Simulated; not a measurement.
**Structures of SnBr2: which is lowest?**

Plane-wave DFT with scalar-relativistic PAW potentials, cutoff 420 eV, Γ-centred meshes chosen by cell and gap, Gaussian smearing with energies taken to zero width. Every cell was relaxed (cell and atoms) in a run of its own, within the symmetry of its start. Functional: PBEsol.

Relaxed structures (starts from databases or built by putting these elements on another compound's sites):
A. P-3m1, 3 atoms in the computed cell, a = 4.285 Å, c = 6.533 Å; sites (symmetry × multiplicity) Sn -3m. × 1, Br 3m. × 2; start: database
B. P4_2/mnm, 6 atoms in the computed cell, a = 6.992 Å, c = 4.349 Å; sites (symmetry × multiplicity) Sn m.mm × 2, Br m.2m × 4; start: database

Problem. Rank them by energy. Could pressure change the order?

Solution.
```tsv
structure	group	E − E(lowest) (meV/atom)	V (Å³/atom)	gap on mesh (eV)
A	P-3m1	0.0	34.63	1.79
B	P4_2/mnm	7.0	35.43	1.34
```

A is lowest, 7 meV/atom under B. The lowest is also the densest of these, so pressure wouldn't bring one of the others in at first order. Other structures may lie lower than all of these, and vibrations aren't counted.

Timing: of two timed runs behind this (PBEsol cell relaxation; inputs of 3 to 6 atoms), the shorter took 5 s of wall time and the longer 21 s, on 2 to 4 threads of Arm Neoverse V1 or Arm Neoverse V2. The hosts were shared, so the times are rough. The program was a development build.
